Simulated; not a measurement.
# BiTeBr (P3m1) in the unnamed code: settings compared

The runs below take BiTeBr through band structure, with HSE06, PBE0.

Program: the unnamed code. These are calculated values, not measurements. Logs are shortened: lines on timing, memory, paths and dates and some standing lists are left out, and cuts for length are marked.

**What was measured.**

From “Strongly spin-orbit coupled two-dimensional electron gas emerging near the surface of polar semiconductors”, 2012, arxiv:1212.1552, for a bulk crystal of BiTeBr: band gap 0.6 eV (optical).

How close the calculation comes is told below.

### Step 1. The crystal as given

The structure is trigonal, space group P3m1 (No. 156). The conventional cell has a = 4.310 Å, b = 4.310 Å, c = 6.808 Å, α = 90.00°, β = 90.00°, γ = 120.00°. Bi (site symmetry 3m) has 3 Te at 3.03 Å and 3 Br at 3.11 Å as nearest neighbours. Te (site symmetry 3m) has 3 Bi at 3.03 Å as nearest neighbours. Br (site symmetry 3m) is surrounded by 3 Bi at 3.11 Å.

The cell is a database's computed one.

### Step 2. Band structure, HSE06

The input, input:

```
crystal:
  lattice:
    - [4.3096251506, 0.0, 0.0]
    - [-2.1548125753, 3.7322448612, 0.0]
    - [0.0, 0.0, 6.80777322]
  atoms:
    - { symbol: Bi, position: [0.0, 0.0, 0.00614795] }
    - { symbol: Te, position: [0.3333333333, 0.6666666667, 0.26093199] }
    - { symbol: Br, position: [0.6666666667, 0.3333333333, 0.73292006] }
hamiltonian:
  xc: hse06
  pseudopotentials: { kind: paw }
kpoints:
  mp_grid: { grid: [6, 6, 4] }
  band_path:
    path:
      - [[0.0, 0.0, 0.0], [0.5, 0.0, 0.0], [0.3333333333, 0.3333333333, 0.0], [0.0, 0.0, 0.0], [0.0, 0.0, 0.5], [0.5, 0.0, 0.5], [0.3333333333, 0.3333333333, 0.5], [0.0, 0.0, 0.5]]
      - [[0.5, 0.0, 0.5], [0.5, 0.0, 0.0]]
      - [[0.3333333333, 0.3333333333, 0.0], [0.3333333333, 0.3333333333, 0.5]]
    npoints: 4
scf:
  occupations: { method: fermi_dirac, width: 0.05 }
  n_extra_bands: 7
output:
  forces: true
  stress: true
  eigenvalues: true
  fatbands: false
  write_density: true
  write_potential: true
  elf: true
  volumetric_format: npy
```

Potentials or basis: unnamed-code PAW.

Log:

```text
Warning: output.stress: scf.convergence.dr2_threshold = 1e-7 eV (the SCF's general default) is looser than the 3e-10 eV advised for a printed stress (1e-10 eV for each atom of the cell: 3). What an SCF threshold leaves in a stress goes as its square root, and in the free energy as the threshold itself, and one threshold admits the most on a small cell: of the crystals measured, under no hybrid functional and no lock of the moments, on runs that ended without the residual-converged pass, on stresses that held no estimate of that error, the worst erred by over 100 MPa in a component at 1e-7 eV an atom and by under 5 at 1e-10. Set scf.convergence.dr2_threshold to 3e-10 eV or tighter. The threshold is an SCF's pass mark: one that does not reach it within its budget of iterations ends unconverged, or closes short of it on a stop that the run arms, and scf.convergence.dr2_threshold's page says what that costs each kind of run
Warning: output.stress: scf.exx.energy_threshold = 1e-6 eV is looser than the 3e-8 eV advised for a stress under a hybrid functional (1e-8 eV for each atom of the cell: 3). Every SCF of the exchange loop can meet its threshold on dr2 while the loop round them stops early: no threshold on dr2 bounds what that leaves in the stress. Set scf.exx.energy_threshold to 3e-8 eV or tighter. The threshold is the loop's pass mark: a loop that does not reach it within its budget of cycles ends unconverged, and scf.exx.energy_threshold's page has the law
scf.n_extra_bands = 7 over 19 filled bands (N_el = 38.0): the run solves 26 bands
GPUs: using 1 of 1 available (devices: 1).
Engine: dft, x86_64-unknown-linux-gnu
Pseudopotentials: kind: paw
Pseudopotential: Bi, paw, valence charge 15, recommended cutoff 420 eV (normal), Bi.paw
Pseudopotential: Te, paw, valence charge 16, recommended cutoff 420 eV (normal), Te.paw
Pseudopotential: Br, paw, valence charge 7, recommended cutoff 420 eV (normal), Br.paw
Functional definition: HSE06
  parameter a = 0.25
  parameter omega = 0.11/bohr
  exchange = pbe_x - a*pbe_x_sr(omega) + a*exact_x_sr(omega)
  correlation = pbe_c
device memory: the entry about to start is reckoned to put 1.0 GiB on a device that reports 54.1 GiB free (of which the cap on the GPU budget leaves the run 18.0 GiB)
GPU FFT provider: cuFFT
GPU libraries: cuBLAS 13.8.2, cuFFT 12.4.0, cuSOLVER 12.3.4
Crystal: 3 atoms, lattice volume = 109.500 Å³
Basis set: ecut = 420 eV, 2153 PW (Γ), exchange–correlation on 60×60×96 points (8 copies of the dense FFT grid, shifted against one another)
Bands: 26, of which v1, the nominal top of the filled ones, is band 19 counted from 1 (18 counted from 0)
Symmetry: 6 space group operations
Space group: P3m1 (ITA 156), of the structure as read, at distance tolerance 4.8e-5 Å
k-points: 24 of 144 (time reversal used)
Non-local potential: Bi, projectors of the file, l = 0: 2, l = 1: 2, l = 2: 2, l = 3: 2
Non-local potential: Te, projectors of the file, l = 0: 2, l = 1: 2, l = 2: 2, l = 3: 2
Non-local potential: Br, projectors of the file, l = 0: 2, l = 1: 2, l = 2: 2
PAW form: soft (Blöchl's): semilocal exchange-correlation on the pseudo side does not see the compensation charge
PAW frozen core: Bi, regenerated for the run's functional, and the local potential with it (the file was generated under x = pbe(κ = 0.804, μ = 0.2195149727645171), c = pbe(β = 0.06672455060314922))
PAW frozen core: Te, regenerated for the run's functional, and the local potential with it (the file was generated under x = pbe(κ = 0.804, μ = 0.2195149727645171), c = pbe(β = 0.06672455060314922))
PAW frozen core: Br, regenerated for the run's functional, and the local potential with it (the file was generated under x = pbe(κ = 0.804, μ = 0.2195149727645171), c = pbe(β = 0.06672455060314922))
PAW one-centre angular grid: Bi, 590 points (default); XC on 64 Gauss nodes
PAW one-centre angular grid: Te, 590 points (default); XC on 64 Gauss nodes
PAW one-centre angular grid: Br, 110 points (default); XC on 64 Gauss nodes
Initial density: superposition of atomic densities (neutral atoms: chi_scale 0, normalization atom), corrected by the library's trained network
Initial wavefunctions: pseudopotential atomic-orbital guess
GPU buffer pool allocated for 43200 grid points (all kernels)
GPU transforms: local potential and band sums: pruned to the plane-wave sphere, on 30×30×45
Functional: x = pbe(κ = 0.804, μ = 0.2195149727645171), c = pbe(β = 0.06672455060314922), warm-up for x = pbe(κ = 0.804, μ = 0.2195149727645171) + 0.25 (exact − pbe) at short range (hse, ω = 0.20786987370883472 Å⁻¹), c = pbe(β = 0.06672455060314922); HSE06 as pw.x's `hse` composes it (authors' and Libxc's form: `xc: wpbeh`)
SCF iter   1: F=—  HF=-22161.194232 eV  |F-HF|=—  |Δ(HF+E_count)|=         —  Δρ=1.24e-3  dr2=1.90e-3  ethr=1.77e-3  ⟨swp⟩=14.2  Hψ=3124  notcnv=0
preconditioner: auto → none  [insulator: Δε(μ)=1.284 eV  Ē_g=10.649 eV  σ=0.050 eV  W_gap=1.00  n_scr=22 (ndim 8)  ℏωp=15.1 eV  f_vac=0.073  D(μ)=0.00/eV (n_scr^D=0)]
SCF iter   2: F=—  HF=-22161.196027 eV  |F-HF|=—  |Δ(HF+E_count)|=   1.79e-3  Δρ=6.89e-4  dr2=9.50e-4  ethr=5.00e-6  ⟨swp⟩=5.8  Hψ=2125  notcnv=0  defer=6
SCF iter   3: F=—  HF=-22161.196031 eV  |F-HF|=—  |Δ(HF+E_count)|=   3.47e-6  Δρ=4.38e-4  dr2=3.21e-4  ethr=2.50e-6  ⟨swp⟩=3.5  Hψ=1159  notcnv=0
SCF iter   4: F=-22161.196103 eV  HF=-22161.196093 eV  |F-HF|=9.72e-6  |Δ(HF+E_count)|=   6.25e-5  Δρ=2.19e-4  dr2=5.78e-5  ethr=8.45e-7  ⟨swp⟩=2.8  Hψ=1120  notcnv=0
SCF 1 stopped early in 4 iterations: F = -22161.196103 eV  dr2 = 5.78e-5
device memory: the entry about to start is reckoned to put 1.5 GiB (of the 1.6 GiB reckoned in all, the device holds 0.1 GiB already) on a device that reports 50.7 GiB free (of which the cap on the GPU budget leaves the run 17.9 GiB)
GPU FFT provider: cuFFT
GPU libraries: cuBLAS 13.8.2, cuFFT 12.4.0, cuSOLVER 12.3.4
Initial density: handed on by an earlier stage of this run
Initial wavefunctions: those handed on with the density
GPU buffer pool allocated for 43200 grid points (all kernels)
GPU transforms: local potential and band sums: pruned to the plane-wave sphere, on 30×30×45
Functional: x = pbe(κ = 0.804, μ = 0.2195149727645171) + 0.25 (exact − pbe) at short range (hse, ω = 0.20786987370883472 Å⁻¹), c = pbe(β = 0.06672455060314922); HSE06 as pw.x's `hse` composes it (authors' and Libxc's form: `xc: wpbeh`)
Exchange kernel: α = 0.2500, screened, ω = 0.2079 Å⁻¹, Wigner–Seitz truncation, v(0) = 1046.8787 eV·Å³, q-mesh 6×6×4, nearest image of the exchange supercell L = 25.86 Å, pair-density grid 20×20×30, without the augmentation charges, whose exchange is taken in its separable form by FFT convolution over the k-point mesh (sized by the pseudopotential files, 25×25×48 at the most), smooth part of the exact exchange by density-matrix convolution in up to 7.27 GiB of GPU memory as planned if the GPU has room (build and FFT work areas not counted)
Frozen-core exchange: fock
SCF iter   1: F=—  HF=-22171.189886 eV  |F-HF|=—  |Δ(HF+E_count)|=         —  Δρ=4.51e-3  dr2=3.58e-2  ethr=1.52e-6  ⟨swp⟩=10.3  Hψ=3234  notcnv=0
preconditioner: auto → none  [insulator: Δε(μ)=1.837 eV  Ē_g=10.701 eV  σ=0.050 eV  W_gap=1.00  n_scr=22 (ndim 8)  ℏωp=14.2 eV  f_vac=0.074  D(μ)=0.00/eV (n_scr^D=0)]
SCF iter   2: F=—  HF=-22171.182507 eV  |F-HF|=—  |Δ(HF+E_count)|=   7.38e-3  Δρ=2.11e-3  dr2=1.36e-2  ethr=1.52e-6  ⟨swp⟩=5.1  Hψ=2576  notcnv=0
SCF iter   3: F=—  HF=-22171.179937 eV  |F-HF|=—  |Δ(HF+E_count)|=   2.57e-3  Δρ=1.14e-3  dr2=2.39e-3  ethr=1.52e-6  ⟨swp⟩=4.1  Hψ=2071  notcnv=0
SCF iter   4: F=—  HF=-22171.186916 eV  |F-HF|=—  |Δ(HF+E_count)|=   6.98e-3  Δρ=9.19e-4  dr2=1.26e-3  ethr=1.52e-6  ⟨swp⟩=4.0  Hψ=1740  notcnv=0
SCF iter   5: F=—  HF=-22171.186590 eV  |F-HF|=—  |Δ(HF+E_count)|=   3.26e-4  Δρ=2.14e-4  dr2=8.51e-5  ethr=1.52e-6  ⟨swp⟩=3.0  Hψ=1215  notcnv=0
SCF iter   6: F=—  HF=-22171.186688 eV  |F-HF|=—  |Δ(HF+E_count)|=   9.84e-5  Δρ=1.35e-4  dr2=2.12e-5  ethr=1.92e-7  ⟨swp⟩=3.7  Hψ=1296  notcnv=0  defer=1
SCF iter   7: F=—  HF=-22171.186686 eV  |F-HF|=—  |Δ(HF+E_count)|=   2.55e-6  Δρ=5.29e-5  dr2=3.97e-6  ethr=5.18e-8  ⟨swp⟩=3.3  Hψ=1346  notcnv=0  defer=2
iter 8 solved again at ethr=3.30e-10 eV; its pass at ethr=6.51e-9 eV (dr2=1.25e-7 eV) is discarded
SCF iter   8: F=-22171.186686 eV  HF=-22171.186686 eV  |F-HF|=8.41e-8  |Δ(HF+E_count)|=   7.31e-8  Δρ=1.19e-5  dr2=1.62e-6  ethr=3.30e-10  ⟨swp⟩=5.3  Hψ=3208  notcnv=0  defer=8
SCF 2 stopped early in 8 iterations: F = -22171.186686 eV  dr2 = 1.62e-6
  Residual-converged pass: ⟨swp⟩=3.7  Hψ=1517  notcnv=0  max |occ|·‖R‖ = 6.6e-6 eV (tolerance 6.7e-6 eV)  dr2=1.63e-6  dr2_onsite=1.83e-8  max |Δocc| = 2.7e-16
hybrid outer 1: dexx = +8.165e-3 eV, tail = 6.33e-5 eV
GPU FFT provider: cuFFT
GPU libraries: cuBLAS 13.8.2, cuFFT 12.4.0, cuSOLVER 12.3.4
GPU buffer pool allocated for 43200 grid points (all kernels)
GPU transforms: local potential and band sums: pruned to the plane-wave sphere, on 30×30×45
Exchange kernel: α = 0.2500, screened, ω = 0.2079 Å⁻¹, Wigner–Seitz truncation, v(0) = 1046.8787 eV·Å³, q-mesh 6×6×4, nearest image of the exchange supercell L = 25.86 Å, pair-density grid 20×20×30, without the augmentation charges, whose exchange is taken in its separable form by FFT convolution over the k-point mesh (sized by the pseudopotential files, 25×25×48 at the most), smooth part of the exact exchange by density-matrix convolution in up to 7.27 GiB of GPU memory as planned if the GPU has room (build and FFT work areas not counted)
Frozen-core exchange: fock
SCF iter   1: F=—  HF=-22171.186764 eV  |F-HF|=—  |Δ(HF+E_count)|=         —  Δρ=3.16e-5  dr2=1.90e-6  ethr=8.33e-7  ⟨swp⟩=3.6  Hψ=1290  notcnv=0
preconditioner: auto → none  [insulator: Δε(μ)=1.832 eV  Ē_g=11.889 eV  σ=0.050 eV  W_gap=1.00  n_scr=22 (ndim 8)  ℏωp=15.0 eV  f_vac=0.078  D(μ)=0.00/eV (n_scr^D=0)]
SCF iter   2: F=—  HF=-22171.186765 eV  |F-HF|=—  |Δ(HF+E_count)|=   3.33e-7  Δρ=1.61e-5  dr2=2.65e-7  ethr=4.61e-9  ⟨swp⟩=4.0  Hψ=1671  notcnv=0
SCF iter   3: F=—  HF=-22171.186765 eV  |F-HF|=—  |Δ(HF+E_count)|=   3.76e-7  Δρ=7.63e-6  dr2=1.49e-7  ethr=4.20e-10  ⟨swp⟩=5.2  Hψ=1673  notcnv=0  defer=8
SCF iter   4: F=—  HF=-22171.186765 eV  |F-HF|=—  |Δ(HF+E_count)|=   2.63e-8  Δρ=1.65e-6  dr2=4.34e-9  ethr=3.29e-10  ⟨swp⟩=2.6  Hψ=1115  notcnv=0  defer=1
SCF iter   5: F=-22171.186765 eV  HF=-22171.186765 eV  |F-HF|=1.58e-9  |Δ(HF+E_count)|=   6.30e-9  Δρ=1.13e-6  dr2=2.02e-9  ethr=7.87e-12  ⟨swp⟩=5.6  Hψ=1932  notcnv=0  defer=7
SCF 3 converged in 5 iterations: F = -22171.186765 eV  dr2 = 2.02e-9
  Residual-converged pass: ⟨swp⟩=4.0  Hψ=1571  notcnv=0  max |occ|·‖R‖ = 5.4e-7 eV (tolerance 5.4e-7 eV)  dr2=2.03e-9  dr2_onsite=1.04e-10  max |Δocc| = 4.7e-18
hybrid outer 2: dexx = +5.057e-7 eV, tail = 1.46e-8 eV, Δε = 2.60e-3 eV (about 6.77e-5 eV left of the loop's levels), ΔF = 4.93e-3 eV/Å (tail 5.24e-4)
device memory: the entry about to start is reckoned to put 0.6 GiB on a device that reports 49.2 GiB free (of which the cap on the GPU budget leaves the run 18.0 GiB)
NSCF: frozen V_eff on 39 k-points, pencils in batches of 32, up to order 116
hybrid SCF converged: 2 outer / 13 inner (+4 warm-up), last move |dexx| = 5.06e-7 eV, tail = 1.46e-8 eV
Stability not checked: this state was not tested for a lower state beside it, because the functional holds exact exchange (a hybrid, or Hartree-Fock), whose exchange loop this test does not read (fock_operator; see scf.lower_state_search)
Free energy (F): -22171.186765 eV
Frozen-core exchange: fock
Harris-Foulkes:  -22171.186765 eV  (|F-HF|=1.58e-9)
Internal energy: -22171.186765 eV  (E = F + TS)
E sigma→0 (E₀):  -22171.186765 eV
Fermi energy:    6.119227 eV
--- Per-component energies (eV) ---
  E_band       = -532.311737
  E_kinetic    = 611.523649
  E_local      = -3794.766988  (includes V_loc(G=0)·N_el)
  E_nonlocal   = 321.577751
  E_hartree    = 1713.997305
  E_xc         = -429.604884
  E_vxc        = -281.463175  (∫ρ·V_xc dr)
  E_exx        = -93.043057  (= α·E_x^exact, valence–valence)
  E_paw        = -17599.488952  (= ΣΔE_a)
  E_vpaw       = -631.091829  (= ΣTr[D̂ρ^β])
  E_aug_tail   = -0.000624  (compensation charges beyond the density's cutoff)
  E_ewald      = -2900.988489
  E_core_change = -0.392475  (= ΣΔE_core)
  E_smearing   = -0.000000  (= −TS)
  E_closure    = -0.000000  (closes the sum)
  Σ components = -22171.186765   (vs F -22171.186765, Δ=3.64e-12)
--- Forces (eV/Å), atoms counted from 1 ---
  atom   1  Bi     0.00000000    -0.00000000     0.10714484
  atom   2  Te    -0.00000000    -0.00000000    -0.19610448
  atom   3  Br     0.00000000     0.00000000     0.08892190
  max |Σ_I F_I| component: 3.77e-5 eV/Å
--- Stress (GPa, compression-positive) ---
       -0.265613       0.000000       0.000000
        0.000000      -0.265613      -0.000000
        0.000000      -0.000000      -0.304436
  P = ⅓ Tr σ = -0.2786 GPa (-2.786 kbar)
--- Band table (eV; the first three rows and the last of 24) ---
  k-point 0: bands = ["-33.1027", "-33.1027", "-33.0835", "-33.0835", "-33.0737", "-19.3580", "-19.3580", "-19.3381", "-19.3354", "-19.3354", "-10.5569", "-7.7583", "-3.7232", "3.0700", "3.0835", "3.0835", "4.4521", "4.5613", "4.5613", "7.3854", "8.2085", "8.2085", "12.3276", "13.2941", "13.8540", "13.8649"]
  k-point 1: bands = ["-33.1027", "-33.1027", "-33.0835", "-33.0835", "-33.0738", "-19.3580", "-19.3580", "-19.3381", "-19.3353", "-19.3353", "-10.5424", "-7.8177", "-3.6053", "2.6921", "3.0735", "3.0735", "4.6022", "4.6022", "4.8506", "7.2152", "8.1135", "8.1135", "12.4398", "13.1116", "13.5932", "13.5932"]
  k-point 2: bands = ["-33.1027", "-33.1027", "-33.0835", "-33.0835", "-33.0737", "-19.3580", "-19.3580", "-19.3381", "-19.3353", "-19.3353", "-10.5276", "-7.8755", "-3.4854", "2.4005", "3.0638", "3.0638", "4.6438", "4.6438", "5.1880", "7.0205", "8.0202", "8.0202", "12.2658", "13.3981", "13.3981", "13.8344"]
  k-point 23: bands = ["-33.1019", "-33.1014", "-33.0840", "-33.0837", "-33.0726", "-19.3659", "-19.3604", "-19.3337", "-19.3333", "-19.3277", "-10.0986", "-5.8754", "-5.6542", "0.8748", "1.2290", "1.3797", "3.7496", "4.2040", "4.6467", "8.0917", "9.0608", "9.4444", "13.1917", "13.5043", "13.7424", "14.2424"]
```

It took 1.8 min on 1 × NVIDIA H100 80GB HBM3 with 2 threads of AMD EPYC 7R13 (Zen 3), shared host; peak memory 3.9 GiB.

What came out:

* Free energy: -22171.1868 eV
* Pressure: -0.3 GPa
* Largest force: 0.196 eV/Å
* Band gap on the k mesh: 1.83 eV, direct
* Band gap along the path: 1.83 eV, direct

Forces on the atoms (eV/Å):
```
Bi   0.000  0.000  0.107
Te   0.000  0.000 -0.196
Br   0.000  0.000  0.089
```

Levels at the corners of the path, in eV from the valence-band top:
```
point  band 16  band 17  band 18  band 19  band 20  band 21  band 22  band 23
    Γ    -2.10    -0.74    -0.63    -0.63     2.20     3.02     3.02     7.14
    M    -3.06    -2.15    -1.10    -0.69     2.60     3.72     4.75     5.57
    K    -3.50    -2.30    -1.86    -1.13     3.99     4.72     4.77     7.31
    Γ    -2.10    -0.74    -0.63    -0.63     2.20     3.02     3.02     7.14
    A    -2.12    -0.54    -0.54     0.00     1.83     2.83     2.83     7.08
    L    -2.88    -1.59    -1.42    -1.26     3.22     3.58     4.17     6.30
    H    -3.81    -1.44    -0.98    -0.54     2.90     3.87     4.26     8.00
    A    -2.12    -0.54    -0.54     0.00     1.83     2.83     2.83     7.08
    L    -2.88    -1.59    -1.42    -1.26     3.22     3.58     4.17     6.30
    M    -3.06    -2.15    -1.10    -0.69     2.60     3.72     4.75     5.57
    K    -3.50    -2.30    -1.86    -1.13     3.99     4.72     4.77     7.31
    H    -3.81    -1.44    -0.98    -0.54     2.90     3.87     4.26     8.00
```

Caveat: spin-orbit coupling is left out, which as a rule narrows the gap of such compounds by several tenths of an eV; this functional lacks dispersion, which binds the layers, so the pressure and a relaxed spacing across them are unreliable; the PAW data sets come from PBE, with cores solved anew for the run's functional, which leaves a small shift of forces and pressure; the thresholds are loose for stress.

### Step 3. Band structure, PBE0

input, as its differences from that of step 2:

```diff
@@ -10,3 +10,3 @@
 hamiltonian:
-  xc: hse06
+  xc: pbe0
   pseudopotentials: { kind: paw }
@@ -28,5 +28 @@
   fatbands: false
-  write_density: true
-  write_potential: true
-  elf: true
-  volumetric_format: npy
```

Potentials or basis: unnamed-code PAW.

It took 1.9 min on 1 × NVIDIA H100 80GB HBM3 with 2 threads of AMD EPYC 7R13 (Zen 3), shared host; peak memory 3.9 GiB.

It converged, with:

```yaml
Free_energy: -22167.1285 eV
Pressure: -0.3 GPa
Largest_force: 0.203 eV/Å
Band_gap_on_the_k_mesh: 2.43 eV, direct
Band_gap_along_the_path: 2.43 eV, direct
```

Forces on the atoms (eV/Å):
```
Bi   0.000  0.000  0.117
Te   0.000  0.000 -0.203
Br   0.000  0.000  0.086
```

Levels at the corners of the path, in eV from the valence-band top:
```
point  band 17  band 18  band 19  band 20  band 21  band 22
    Γ    -0.78    -0.65    -0.65     2.81     3.66     3.66
    M    -2.23    -1.14    -0.72     3.23     4.37     5.43
    K    -2.37    -1.93    -1.19     4.65     5.39     5.46
    Γ    -0.78    -0.65    -0.65     2.81     3.66     3.66
    A    -0.56    -0.56     0.00     2.43     3.46     3.46
    L    -1.66    -1.46    -1.30     3.86     4.22     4.84
    H    -1.48    -1.02    -0.57     3.53     4.53     4.92
    A    -0.56    -0.56     0.00     2.43     3.46     3.46
    L    -1.66    -1.46    -1.30     3.86     4.22     4.84
    M    -2.23    -1.14    -0.72     3.23     4.37     5.43
    K    -2.37    -1.93    -1.19     4.65     5.39     5.46
    H    -1.48    -1.02    -0.57     3.53     4.53     4.92
```

Caveat: spin-orbit coupling is left out, which as a rule narrows the gap of such compounds by several tenths of an eV; this functional lacks dispersion, which binds the layers, so the pressure and a relaxed spacing across them are unreliable; the PAW data sets come from PBE, with cores solved anew for the run's functional, which leaves a small shift of forces and pressure; the thresholds are loose for stress.

### Step 4. Comparison with measurements

Step 2. Against the measured gap of BiTeBr, 0.6 eV (optical; quoted in “Strongly spin-orbit coupled two-dimensional electron gas emerging near the surface of polar semiconductors”, 2012, arxiv:1212.1552), the calculated 1.83 eV is off by +1.23 eV. So large a miss can be the level of theory's own, or it may mean another phase, state or a wrong row. Spin-orbit coupling on Bi, Br, Te is left out. The value is that of HSE06, without temperature or zero-point motion. The cell is a database's relaxed one, not the measured one, which moves gaps too.

Step 3. Against the measured gap of BiTeBr, 0.6 eV (optical; quoted in “Strongly spin-orbit coupled two-dimensional electron gas emerging near the surface of polar semiconductors”, 2012, arxiv:1212.1552), the calculated 2.43 eV is off by +1.83 eV. So large a miss can be the level of theory's own, or it may mean another phase, state or a wrong row. Spin-orbit coupling on Bi, Br, Te is left out. The value is that of PBE0, without temperature or zero-point motion. The cell is a database's relaxed one, not the measured one, which moves gaps too.
